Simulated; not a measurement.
# MoIr: how well frozen cores do, part 2 of 2

Does the method matter for MoIr? The same cell, functional and mesh are run with LAPW, all electrons, PAW on the default files and datasets made for this crystal.

DFT PBE; a database cell (COD). «Crystal datasets» are all-electron PAW datasets made for this crystal.

## 3. PAW on the default files

Input file input.yaml:

```yaml
crystal:
  lattice:
    - [4.429, 0.0, 0.0]
    - [0.0, 2.752, 0.0]
    - [0.0, 0.0, 4.804]
  atoms:
    - { symbol: Mo, position: [0.25, 0.0, 0.167] }
    - { symbol: Mo, position: [0.75, 0.0, 0.833] }
    - { symbol: Ir, position: [0.25, 0.5, 0.667] }
    - { symbol: Ir, position: [0.75, 0.5, 0.333] }
kpoints:
  mp_grid: { grid: [8, 13, 8] }
  band_path:
    path:
      - [0.0, 0.0, 0.0]
      - [0.5, 0.0, 0.0]
      - [0.5, 0.5, 0.0]
      - [0.0, 0.5, 0.0]
      - [0.0, 0.0, 0.0]
      - [0.0, 0.0, 0.5]
      - [0.5, 0.0, 0.5]
      - [0.5, 0.5, 0.5]
      - [0.0, 0.5, 0.5]
    npoints: 8
scf:
  occupations: { method: fermi_dirac, width: 0.03 }
hamiltonian:
  xc: pbe
  pseudopotentials: { kind: paw }
output:
  forces: true
  stress: true
  eigenvalues: true
  efg: { contact_densities: true }
  populations: true
  bader: true
  dos: { projected: true, de: 0.2, e_range: [-14, 8] }
  write_density: true
  write_potential: true
  elf: true
  volumetric_format: npy
```

Launch:

```bash
$ dft run input.yaml --threads 1 --pin off --max-ram 3072MiB --backend cpu --events-out ev --progress --plain --runs-dir out
```

What it wrote:

```text
Mo, Ir: output.efg is read without spin–orbit coupling, which moves field gradients at and beside such atoms by some per cent and up to a factor of two; PAW files take it under magnetization.noncollinear and magnetization.spin_orbit
Engine: dft
Pseudopotentials: kind: paw
Pseudopotential: Mo, paw, valence charge 14, recommended cutoff 420 eV (normal)
Pseudopotential: Ir, paw, valence charge 17, recommended cutoff 420 eV (normal)
Functional definition: PBE
  parameter kappa = 0.804
  parameter beta = 0.06672455060314922
  exchange = pbe_x(kappa = kappa, mu = beta*pi^2/3)
  correlation = pbe_c(beta = beta)
Crystal: 4 atoms, lattice volume = 58.554 Å³
Basis set: ecut = 420 eV, 1143 PW (Γ), exchange–correlation on 60×40×72 points (8 copies of the dense FFT grid, shifted against one another)
Bands: 38, of which v1, the nominal top of the filled ones, is band 31 counted from 1 (30 counted from 0)
Symmetry: 8 space group operations
Space group: Pmma (ITA 51), of the structure as read, at distance tolerance 3.9e-5 Å
k-points: 175 of 832
Non-local potential: Mo, projectors of the file, l = 0: 3, l = 1: 2, l = 2: 2, l = 3: 1
Non-local potential: Ir, projectors of the file, l = 0: 3, l = 1: 2, l = 2: 2, l = 3: 1
PAW form: soft (Blöchl's): semilocal exchange-correlation on the pseudo side does not see the compensation charge
PAW one-centre angular grid: Mo, 590 points (default); XC on 64 Gauss nodes
PAW one-centre angular grid: Ir, 590 points (default); XC on 64 Gauss nodes
Initial density: superposition of atomic densities (neutral atoms: chi_scale 0, normalization atom), corrected by the library's trained network
Initial wavefunctions: pseudopotential atomic-orbital guess
Functional: x = pbe(κ = 0.804, μ = 0.2195149727645171), c = pbe(β = 0.06672455060314922)
SCF iter   1: F=—  HF=-33783.950360 eV  |F-HF|=—  |Δ(HF+E_count)|=         —  Δρ=9.29e-3  dr2=4.47e-2  ethr=1.77e-3  ⟨swp⟩=5.9  Hψ=22379  notcnv=0  defer=39
preconditioner: auto → Kerker (q_TF=auto, 2.754 Å⁻¹)  [metal: Δε(μ)=0.006 eV  Ē_g=5.574 eV  σ=0.030 eV  W_gap=0.05  n_scr=20 (ndim 8)  ℏωp=26.6 eV  f_vac=0.000  D(μ)=2.33/eV (n_scr^D=16)]
SCF iter   2: F=—  HF=-33783.952820 eV  |F-HF|=—  |Δ(HF+E_count)|=   2.46e-3  Δρ=5.28e-3  dr2=1.45e-2  ethr=7.22e-5  ⟨swp⟩=1.9  Hψ=8758  notcnv=0  defer=231
SCF iter   3: F=—  HF=-33783.953381 eV  |F-HF|=—  |Δ(HF+E_count)|=   5.61e-4  Δρ=4.85e-4  dr2=1.08e-4  ethr=2.34e-5  ⟨swp⟩=2.1  Hψ=8690  notcnv=0  defer=231
SCF iter   4: F=—  HF=-33783.953367 eV  |F-HF|=—  |Δ(HF+E_count)|=   1.40e-5  Δρ=9.46e-5  dr2=7.21e-6  ethr=1.74e-7  ⟨swp⟩=2.0  Hψ=9116  notcnv=0  defer=231
SCF iter   5: F=—  HF=-33783.953346 eV  |F-HF|=—  |Δ(HF+E_count)|=   2.13e-5  Δρ=2.82e-5  dr2=4.56e-7  ethr=1.16e-8  ⟨swp⟩=2.2  Hψ=8148  notcnv=0  defer=231
SCF iter   6: F=-33783.953346 eV  HF=-33783.953346 eV  |F-HF|=8.00e-9  |Δ(HF+E_count)|=   3.80e-8  Δρ=5.12e-6  dr2=1.87e-8  ethr=1.61e-10  ⟨swp⟩=10.9  Hψ=39726  notcnv=0
SCF 1 converged in 6 iterations: F = -33783.953346 eV  dr2 = 1.87e-8
NSCF: frozen V_eff on 65 k-points
SCF converged after 6 iterations
Free energy (F): -33783.953346 eV
Harris-Foulkes:  -33783.953346 eV  (|F-HF|=8.00e-9)
Internal energy: -33783.946459 eV  (E = F + TS)
E sigma→0 (E₀):  -33783.949902 eV
Entropy (-TS):   -0.006887 eV (-1.722 meV/atom)
Fermi energy:    23.346043 eV
--- Per-component energies (eV) ---
  E_band       = -269.969987
  E_kinetic    = 2130.073053
  E_local      = -3751.859158  (includes V_loc(G=0)·N_el)
  E_nonlocal   = 429.997793
  E_hartree    = 1367.101918
  E_xc         = -904.921888
  E_vxc        = -1060.956413  (∫ρ·V_xc dr)
  E_paw        = -24849.111186  (= ΣΔE_a)
  E_vpaw       = -751.429671  (= ΣTr[D̂ρ^β])
  E_aug_tail   = 0.000195  (compensation charges beyond the density's cutoff)
  E_ewald      = -8205.227184
  E_smearing   = -0.006887  (= −TS)
  E_closure    = 0.000000  (closes the sum)
  Σ components = -33783.953346   (vs F -33783.953346, Δ=0.00e0)
--- Forces (eV/Å), atoms counted from 1 ---
  atom   1  Mo     0.00000000     0.00000000     0.20598107
  atom   2  Mo     0.00000000     0.00000000    -0.20598107
  atom   3  Ir     0.00000000     0.00000000     0.66890695
  atom   4  Ir     0.00000000     0.00000000    -0.66890695
  max |Σ_I F_I| component: 0.00e0 eV/Å
--- Stress (GPa, compression-positive) ---
        6.308343       0.000000       0.000000
        0.000000       6.546187       0.000000
        0.000000       0.000000       7.848962
  P = ⅓ Tr σ = 6.9012 GPa (69.012 kbar)
--- PAW observables at the nuclei: V_zz in 10²¹ V/m², potentials from the cell's mean, atoms counted from 1 ---
  atom   1  Mo V_zz =    -4.893995   η = 0.0781   by run symmetry: allowed
            electrostatic potential = -6367.287156 V   contact ρ = 595271.872546 e/Å³
  atom   2  Mo V_zz =    -4.893995   η = 0.0781   by run symmetry: allowed
            electrostatic potential = -6367.287156 V   contact ρ = 595271.872546 e/Å³
  atom   3  Ir V_zz =    -6.926652   η = 0.8079   by run symmetry: allowed
            electrostatic potential = -15794.519946 V   contact ρ = 11166219.013338 e/Å³
  atom   4  Ir V_zz =    -6.926652   η = 0.8079   by run symmetry: allowed
            electrostatic potential = -15794.519946 V   contact ρ = 11166219.013338 e/Å³
--- Band table (eV; the first three rows and the last of 175) ---
  k-point 0: bands = ["-68.8521", "-68.8319", "-37.5393", "-37.4263", "-25.8632", "-25.7823", "-25.6698", "-25.6155", "-25.5750", "-25.5399", "-11.8485", "-11.7331", "-11.4661", "-11.2655", "-11.1553", "-11.0709", "14.4060", "16.7485", "17.2266", "17.8438", "17.8879", "20.6937", "20.8109", "21.0346", "21.0356", "21.3742", "21.7221", "22.0047", "22.1835", "22.3375", "22.4663", "22.9044", "24.3204", "25.8094", "25.9107", "26.2666", "26.7757", "26.8998"]
  k-point 1: bands = ["-68.8520", "-68.8319", "-37.5395", "-37.4265", "-25.8627", "-25.7810", "-25.6688", "-25.6160", "-25.5748", "-25.5400", "-11.8485", "-11.7348", "-11.4727", "-11.2658", "-11.1559", "-11.0709", "14.5485", "16.8409", "17.2932", "17.8591", "17.9928", "20.5216", "20.7356", "21.1419", "21.1895", "21.3625", "21.8165", "21.9152", "21.9758", "22.2655", "22.4361", "22.7817", "23.6725", "25.9348", "26.0488", "26.5162", "26.6717", "26.9076"]
  k-point 2: bands = ["-68.8520", "-68.8319", "-37.5400", "-37.4268", "-25.8616", "-25.7778", "-25.6664", "-25.6170", "-25.5745", "-25.5403", "-11.8484", "-11.7388", "-11.4887", "-11.2664", "-11.1574", "-11.0708", "14.9495", "17.0251", "17.4884", "17.9057", "18.2963", "20.0376", "20.8542", "21.1739", "21.2120", "21.4429", "21.5885", "21.8009", "22.0734", "22.0771", "22.3048", "22.3938", "23.0477", "25.4883", "25.8011", "25.9092", "25.9893", "26.9273"]
  k-point 174: bands = ["-68.8239", "-68.8239", "-37.3811", "-37.3811", "-25.9186", "-25.9186", "-25.7986", "-25.7986", "-25.5900", "-25.5900", "-11.9702", "-11.9702", "-11.7255", "-11.7255", "-11.2433", "-11.2433", "17.0664", "17.0664", "17.3061", "17.3061", "18.9482", "18.9482", "18.9495", "18.9495", "22.2878", "22.2878", "23.4808", "23.4808", "23.7753", "23.7753", "24.3831", "24.3831", "25.5732", "25.5732", "26.7175", "26.7175", "27.3235", "27.3235"]
--- Löwdin populations: 4 sites ---
  site symbol       q [e]
     0     Mo     14.0784
     1     Mo     14.0784
     2     Ir     16.6739
     3     Ir     16.6739
  spilling = 0.007990 (of n_electrons = 62.000000)
--- Bader charges: 4 sites ---
  site symbol  charge [e]  shift [e]
     0     Mo      0.7804     0.0005
     1     Mo      0.7804     0.0005
     2     Ir     -0.7804     0.0005
     3     Ir     -0.7804     0.0005
  estimated error of the sums over rays = 6.7e-4 e
```

Wall time 78 s (1 thread, shared host).

In short: pressure 6.90 GPa; no gap; largest force 0.669 eV/Å; Vzz Mo1 -4.89 (η = 0.08), Ir3 -6.93 (η = 0.81) (10²¹ V/m²).

```csv
atom,Bader charge (e),basin volume (Å³)
Mo1,+0.78,12.67
Ir3,-0.78,16.61
```

Density in a lattice plane of the grid's cell (edges 2.75 and 4.80 Å, at 0.250 of the third edge), which holds Mo and Ir.

Values in e/Å³, 12 rows by 6 columns:
```
0.36 0.37 0.42 0.47 0.42 0.37
0.31 0.46 1.22 2.11 1.22 0.46
0.38 0.85 4.58 7.58 4.58 0.85
0.42 1.19 6.64 8.98 6.64 1.19
0.38 0.86 4.56 7.50 4.56 0.86
0.31 0.46 1.25 2.16 1.25 0.46
0.37 0.37 0.42 0.48 0.42 0.37
1.74 0.95 0.38 0.31 0.38 0.95
5.82 3.59 0.72 0.33 0.72 3.59
6.41 5.27 1.07 0.35 1.07 5.27
5.83 3.60 0.71 0.31 0.71 3.60
1.56 0.87 0.37 0.30 0.37 0.87
```
Columns run along the first of these edges and rows up along the second, over one cell in 6 and 12 even steps from the bottom left corner. Atoms in the plane (fractional): Mo at (0.00, 0.17), Ir at (0.50, 0.67).

ELF in the same plane.

Ten even steps from ' ' (0.18) to '@' (0.75):
```
        ::----------::      
    ..::----::::::----::..  
::::::::::--======--::::::::
::::..::==**######**==::..::
::....--**%%%%%%%%%%**--....
--::..==##%%**==**%%##==..::
--::..==##%%++--++%%##==..::
--::..==##%%%%##%%%%##==..::
----::--++##%%%%%%##++--::--
------::--====++====--::----
....::--::::::::::::::--::..
      ..::::::::::::::..    
----..    ..::::::..    ..--
%%%%**--    ..::..    --**%%
%%@@@@##--  ..::..  --##@@@@
--**@@@@**::..::..::**@@@@**
::++@@@@##::..::..::##@@@@++
##%%@@%%++....::....++%%@@%%
@@@@%%++..  ..::..  ..++%%@@
++==::    ..::--::..    ::==
```
Columns run along the first of these edges and rows up along the second, over one cell in 14 and 20 even steps from the bottom left corner. Atoms in the plane (fractional): Mo at (0.00, 0.17), Ir at (0.50, 0.67).

Both are smooth fields of the valence electrons: close to the nuclei they are not physical.

## 4. Datasets made for this crystal

input.yaml: that of step 3 with these lines changed.

```diff
@@ -28,3 +28,3 @@
   xc: pbe
-  pseudopotentials: { kind: paw }
+  pseudopotentials: { kind: all_electron, datasets: crystal }
 output:
@@ -34,8 +34 @@
   efg: { contact_densities: true }
-  populations: true
-  bader: true
-  dos: { projected: true, de: 0.2, e_range: [-14, 8] }
-  write_density: true
-  write_potential: true
-  elf: true
-  volumetric_format: npy
```

Launch:

```bash
$ dft run input.yaml --threads 1 --pin off --max-ram 3072MiB --backend cpu --events-out ev --progress --plain --runs-dir out
```

What it wrote:

```text
hamiltonian.pseudopotentials.datasets: crystal makes datasets for this crystal and solves the spheres of its atoms anew in each pass: cutoff 280.0 eV, the density's 1120.0 eV; for an error of 0.50 meV an atom under PBE, 2.0 meV for the cell; an energy difference from a run of another recipe may be off by several times the error for the cell, under r2SCAN by more, where some 0.1 meV an atom stays at smaller errors; Mo in spheres of 1.360 Å, 14 of its electrons in bands; Ir in spheres of 1.365 Å, 17 of its electrons in bands
band count auto-derived: 41 (N_el = 62.0; filled up to band 31; 38 by the electrons, moments and atoms)
Mo, Ir: output.efg is read without spin–orbit coupling, which moves field gradients at and beside such atoms by some per cent and up to a factor of two; PAW files take it under magnetization.noncollinear and magnetization.spin_orbit
Engine: dft
Pseudopotentials: kind: all_electron
Pseudopotential: Mo, paw, valence charge 14, recommended cutoff 280 eV (normal), Koelling and Harmon's equation, gaussian nucleus
Pseudopotential: Ir, paw, valence charge 17, recommended cutoff 280 eV (normal), Koelling and Harmon's equation, gaussian nucleus
Functional definition: PBE
  parameter kappa = 0.804
  parameter beta = 0.06672455060314922
  exchange = pbe_x(kappa = kappa, mu = beta*pi^2/3)
  correlation = pbe_c(beta = beta)
Crystal: 4 atoms, lattice volume = 58.554 Å³
Basis set: ecut = 280 eV, 627 PW (Γ), exchange–correlation on 50×32×54 points (8 copies of the dense FFT grid, shifted against one another)
Bands: 41, of which v1, the nominal top of the filled ones, is band 31 counted from 1 (30 counted from 0)
Symmetry: 8 space group operations
Space group: Pmma (ITA 51), of the structure as read, at distance tolerance 3.9e-5 Å
k-points: 175 of 832
Non-local potential: Mo, projectors of the file, l = 0: 2, l = 1: 2, l = 2: 2
Non-local potential: Ir, projectors of the file, l = 0: 2, l = 1: 2, l = 2: 2
PAW form: soft (Blöchl's): semilocal exchange-correlation on the pseudo side does not see the compensation charge
PAW one-centre angular grid: Mo, 590 points (default); XC on its mesh's 1879 points in the sphere
PAW one-centre angular grid: Ir, 590 points (default); XC on its mesh's 1815 points in the sphere
Initial density: superposition of atomic densities (neutral atoms: chi_scale 0, normalization atom)
Initial wavefunctions: pseudopotential atomic-orbital guess
Functional: x = pbe(κ = 0.804, μ = 0.2195149727645171), c = pbe(β = 0.06672455060314922)
iter 1 solved again at ethr=1.53e-2 eV; its pass at ethr=1.00e-1 eV (dr2=9.51e0 eV) is discarded
SCF iter   1: F=—  HF=-1190411.717332 eV  |F-HF|=—  |Δ(HF+E_count)|=         —  Δρ=1.28e-1  dr2=9.94e0  ethr=1.53e-2  ⟨swp⟩=2.2  Hψ=35027  notcnv=0
preconditioner: auto → Kerker (q_TF=auto, 2.754 Å⁻¹)  [metal: Δε(μ)=0.004 eV  Ē_g=7.487 eV  σ=0.030 eV  W_gap=0.03  n_scr=20 (ndim 8)  ℏωp=26.6 eV  f_vac=0.000  D(μ)=2.80/eV (n_scr^D=22)]
SCF iter   2: F=—  HF=-1190410.043173 eV  |F-HF|=—  |Δ(HF+E_count)|=    1.67e0  Δρ=7.54e-2  dr2=3.46e0  ethr=1.53e-2  ⟨swp⟩=2.0  Hψ=14350  notcnv=0
iter 3 solved again at ethr=1.35e-4 eV; its pass at ethr=5.58e-3 eV (dr2=8.34e-2 eV) is discarded
SCF iter   3: F=—  HF=-1190408.752597 eV  |F-HF|=—  |Δ(HF+E_count)|=    1.29e0  Δρ=1.22e-2  dr2=8.41e-2  ethr=1.35e-4  ⟨swp⟩=2.1  Hψ=33738  notcnv=0  defer=5
SCF iter   4: F=—  HF=-1190408.933399 eV  |F-HF|=—  |Δ(HF+E_count)|=   1.81e-1  Δρ=7.97e-3  dr2=2.91e-2  ethr=1.35e-4  ⟨swp⟩=3.1  Hψ=18251  notcnv=0  defer=2
SCF iter   5: F=—  HF=-1190408.944498 eV  |F-HF|=—  |Δ(HF+E_count)|=   1.11e-2  Δρ=4.47e-3  dr2=2.28e-2  ethr=4.69e-5  ⟨swp⟩=3.0  Hψ=14978  notcnv=0  defer=1
SCF iter   6: F=—  HF=-1190408.944719 eV  |F-HF|=—  |Δ(HF+E_count)|=   2.21e-4  Δρ=9.38e-4  dr2=6.81e-4  ethr=3.68e-5  ⟨swp⟩=2.0  Hψ=13533  notcnv=0  defer=2
SCF iter   7: F=—  HF=-1190408.944714 eV  |F-HF|=—  |Δ(HF+E_count)|=   5.83e-6  Δρ=9.78e-4  dr2=8.90e-4  ethr=1.10e-6  ⟨swp⟩=3.0  Hψ=15552  notcnv=0  defer=1
SCF iter   8: F=—  HF=-1190408.944714 eV  |F-HF|=—  |Δ(HF+E_count)|=   1.39e-7  Δρ=6.73e-4  dr2=5.04e-4  ethr=1.10e-6  ⟨swp⟩=2.0  Hψ=12679  notcnv=0
SCF iter   9: F=—  HF=-1190408.944653 eV  |F-HF|=—  |Δ(HF+E_count)|=   6.09e-5  Δρ=1.83e-4  dr2=3.51e-5  ethr=8.14e-7  ⟨swp⟩=2.2  Hψ=12725  notcnv=0
SCF iter  10: F=—  HF=-1190408.944594 eV  |F-HF|=—  |Δ(HF+E_count)|=   5.83e-5  Δρ=8.41e-5  dr2=7.81e-6  ethr=5.67e-8  ⟨swp⟩=2.0  Hψ=12676  notcnv=0
SCF iter  11: F=—  HF=-1190408.944594 eV  |F-HF|=—  |Δ(HF+E_count)|=   8.44e-7  Δρ=1.18e-5  dr2=1.42e-7  ethr=1.26e-8  ⟨swp⟩=2.0  Hψ=12676  notcnv=0
SCF iter  12: F=-1190408.944594 eV  HF=-1190408.944594 eV  |F-HF|=2.56e-9  |Δ(HF+E_count)|=   1.26e-8  Δρ=2.86e-6  dr2=5.01e-9  ethr=2.29e-10  ⟨swp⟩=2.6  Hψ=12886  notcnv=0
SCF 1 converged in 12 iterations: F = -1190408.944610 eV  dr2 = 5.01e-9
  Residual-converged pass: ⟨swp⟩=3.0  Hψ=13422  notcnv=0  max |occ|·‖R‖ = 6.7e-6 eV (tolerance 6.7e-6 eV)  dr2=4.85e-9  dr2_onsite=1.88e-9  max |Δocc| = 4.7e-10
NSCF: frozen V_eff on 65 k-points
SCF converged after 12 iterations
Free energy (F): -1190408.944610 eV
Harris-Foulkes:  -1190408.944610 eV  (|F-HF|=2.56e-9)
Internal energy: -1190408.937715 eV  (E = F + TS)
E sigma→0 (E₀):  -1190408.941163 eV
Entropy (-TS):   -0.006895 eV (-1.724 meV/atom)
Past the cutoff: the bands carry plane waves up to 1.75 times it, of which those up to 1.5 times it add -0.000314 eV an atom, each by itself; the spheres take 0.000231 eV an atom off the energy for waves past 1.75 times it
By the cutoff:   a pressure is off by up to 0.007 GPa (1.2 times the spheres' own share and the shells' term, over an atom's volume, and 0.004 GPa: a bound that held against runs at twice the plane waves)
Past the cutoffs: a stress includes 0.0007 GPa for waves and charges beyond them, in addition to the slope of what the spheres take
In the spheres:  the bands' charges fall short by 8.5e-7 e at most (sound up to 1e-3)
Fermi energy:    27.579634 eV
--- Per-component energies (eV) ---
  The terms above E_closure are by the made datasets' own strengths, without shells solved beside the bands.
--- Forces (eV/Å), atoms counted from 1 ---
  atom   1  Mo     0.00000000     0.00000000     0.20680822
  atom   2  Mo     0.00000000     0.00000000    -0.20680822
  atom   3  Ir     0.00000000     0.00000000     0.66809525
  atom   4  Ir     0.00000000     0.00000000    -0.66809525
  max |Σ_I F_I| component: 0.00e0 eV/Å
--- Stress (GPa, compression-positive) ---
        6.296207       0.000000       0.000000
        0.000000       6.535902       0.000000
        0.000000       0.000000       7.841536
  P = ⅓ Tr σ = 6.8912 GPa (68.912 kbar)
--- PAW observables at the nuclei: V_zz in 10²¹ V/m², potentials from the cell's mean, atoms counted from 1 ---
  atom   1  Mo V_zz =    -4.903889   η = 0.0786   by run symmetry: allowed
            electrostatic potential = -6367.378220 V   contact ρ = 595325.995889 e/Å³
  atom   2  Mo V_zz =    -4.903889   η = 0.0786   by run symmetry: allowed
            electrostatic potential = -6367.378220 V   contact ρ = 595325.995889 e/Å³
  atom   3  Ir V_zz =    -6.804094   η = 0.8154   by run symmetry: allowed
            electrostatic potential = -15794.461344 V   contact ρ = 11160035.509359 e/Å³
  atom   4  Ir V_zz =    -6.804094   η = 0.8154   by run symmetry: allowed
            electrostatic potential = -15794.461344 V   contact ρ = 11160035.509359 e/Å³
--- Band table (eV; the first three rows and the last of 175) ---
  k-point 0: bands = ["-64.6288", "-64.6087", "-33.3053", "-33.1925", "-21.6334", "-21.5532", "-21.4407", "-21.3859", "-21.3446", "-21.3096", "-7.6140", "-7.4981", "-7.2310", "-7.0309", "-6.9198", "-6.8353", "18.6428", "20.9833", "21.4615", "22.0780", "22.1220", "24.9296", "25.0459", "25.2702", "25.2713", "25.6083", "25.9575", "26.2401", "26.4175", "26.5723", "26.7019", "27.1390", "28.5525", "30.0430", "30.1445", "30.5014", "31.0099"]
  k-point 1: bands = ["-64.6288", "-64.6087", "-33.3055", "-33.1926", "-21.6329", "-21.5519", "-21.4397", "-21.3863", "-21.3444", "-21.3097", "-7.6140", "-7.4998", "-7.2375", "-7.0311", "-6.9204", "-6.8353", "18.7852", "21.0757", "21.5281", "22.0932", "22.2269", "24.7566", "24.9715", "25.3773", "25.4247", "25.5965", "26.0517", "26.1503", "26.2104", "26.5003", "26.6715", "27.0163", "27.9053", "30.1686", "30.2835", "30.7505", "30.9047"]
  k-point 2: bands = ["-64.6288", "-64.6087", "-33.3060", "-33.1930", "-21.6318", "-21.5487", "-21.4373", "-21.3874", "-21.3441", "-21.3099", "-7.6139", "-7.5039", "-7.2535", "-7.0318", "-6.9219", "-6.8353", "19.1858", "21.2600", "21.7231", "22.1396", "22.5304", "24.2723", "25.0898", "25.4080", "25.4457", "25.6778", "25.8233", "26.0362", "26.3081", "26.3121", "26.5401", "26.6280", "27.2812", "29.7230", "30.0348", "30.1436", "30.2230"]
  k-point 174: bands = ["-64.6007", "-64.6007", "-33.1473", "-33.1473", "-21.6880", "-21.6880", "-21.5691", "-21.5691", "-21.3608", "-21.3608", "-7.7349", "-7.7349", "-7.4907", "-7.4907", "-7.0083", "-7.0083", "21.3006", "21.3006", "21.5404", "21.5404", "23.1827", "23.1827", "23.1838", "23.1838", "26.5220", "26.5220", "27.7143", "27.7143", "28.0087", "28.0087", "28.6161", "28.6161", "29.8068", "29.8068", "30.9514", "30.9514", "31.5569"]
```

Run time: 2.9 min. Hardware: 1 thread, shared host.

Result: pressure 6.89 GPa; no gap; largest force 0.668 eV/Å; Vzz Mo1 -4.90 (η = 0.08), Ir3 -6.80 (η = 0.82) (10²¹ V/m²).

```csv
atom,contact density (e/Å³)
Mo1,595326
Ir3,1.116004e+07
```

## 5. Comparison

| method | pressure (GPa) | largest force (eV/Å) | Vzz Mo1 (10²¹ V/m²) | Vzz Ir3 (10²¹ V/m²) | SCF cycles, all passes |
| --- | --- | --- | --- | --- | --- |
| LAPW | 6.89 | 0.668 | – | – | 11 |
| PAW | 6.90 | 0.669 | -4.89 | -6.93 | 6 |
| crystal datasets | 6.89 | 0.668 | -4.90 | -6.80 | 12 |

## 6. Outcome

What follows sums up all 2 parts.

| quantity | value |
| --- | --- |
| pressure | LAPW 6.89, PAW 6.90, crystal datasets 6.89 GPa |
| gap (LAPW) | none |
| largest force | LAPW 0.668, PAW 0.669, crystal datasets 0.668 eV/Å |
| Bader charges (PAW) | Mo1 +0.78, Ir3 -0.78 e |

What this shows: At this geometry the cell is under compression of 6.9 GPa, so it would expand if let go. There is no gap at this level; the crystal is a metal here. Within 0.3 eV of the Fermi level the largest projected share is Mo 4d (58 %). The projection holds only the free atom's occupied shells (Mo 5s, Mo 4d, Ir 6s, Ir 5d in this range). The field gradient at Ir3, the largest by crystal datasets, is -6.93 by PAW and -6.80 by crystal datasets (10²¹ V/m²), within 5 %. No spin–orbit coupling: at heavy atoms the gradients can be off by tens of per cent for that reason. PAW lies +0.01 GPa from LAPW in pressure. The forces differ by at most 1 meV/Å in a component, on a largest force of 0.668 eV/Å. LAPW took about 5 times as long as PAW (7 min against 78 s, on a shared host and with the outputs that each input asks for). Spin-orbit coupling is left out, though the cell holds Ir; in elements this heavy it can shift bands and gaps by tenths of an eV.
